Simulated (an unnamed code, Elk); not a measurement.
Core levels of CuPt

```
Cu Pt
1.0
     1.36230    0.78652    4.24445
    -1.36230    0.78652    4.24445
     0.00000   -1.57305    4.24445
Cu Pt
1 1
Direct
  0.00000 0.00000 0.00000
  0.50000 0.50000 0.50000
```

Atom numbers follow the list: Cu1, Pt2.

Structure from Materials Project entry mp-644311 (possibly hypothetical), not relaxed further.

Spin polarisation is left out, and whether a magnetic state lies lower isn't shown here.

The calculation used DFT, PBE, all-electron APW+lo, Dirac cores, scalar-relativistic bands in Elk 11.2.3 with local patches.

Sampling and basis: a Γ-centred 14×14×14 k mesh, Fermi–Dirac smearing of 0.0816 eV, R·Kmax = 8 on the mean sphere radius, lmax = 10, no spin polarisation; the unnamed code's LAPW agrees with Elk's plain run of this crystal in finding no gap (where the two part, Elk's levels and gaps are left out).

Levels are Kohn–Sham eigenvalues in eV below the Fermi level. Cores are solved by the Dirac equation on point nuclei, without Breit or QED terms; the bands are scalar-relativistic. These are initial-state values: measured binding energies are usually larger (except deep s levels of the heaviest atoms), while splittings and shifts carry over better.

Pt2 (sphere radius 2.37 bohr, 76.08 e inside): 1s 78312.9, 2s 13744.6, 2p1/2 13171.3, 2p3/2 11442.0, 3s 3226.1, 3p1/2 2969.2, 3p3/2 2589.1, 3d3/2 2162.3, 3d5/2 2080.3, 4s 690.89, 4p1/2 581.96, 4p3/2 491.42, 4d3/2 313.26, 4d5/2 296.42, 5s 98.37

Task: List the core levels of Cu1.

Result: 1s 8846.5, 2s 1059.86, 2p1/2 928.12, 2p3/2 907.62, 3s 112.11.

Task: What are the spin–orbit splittings of the core shells of Cu1?

Result: 2p 20.5 eV.

Shifts from these values (positive: deeper below the Fermi level) under changes of the run:

```
               change  Cu1 1s (eV)  Cu1 3s (eV)  Pt2 1s (eV)  Pt2 5s (eV)
volume scaled by 0.97        +0.07        +0.09        +0.07        +0.09
volume scaled by 1.03        -0.06        -0.08        -0.06        -0.09
```

Wall times with 2 atoms in the input: unnamed code, 1.9 min, on one thread of Arm Neoverse N1 or Intel Xeon 6975P-C (Granite Rapids), where recorded. Time covers all that its run computed. Some hosts were shared, and the unnamed code was a development build.
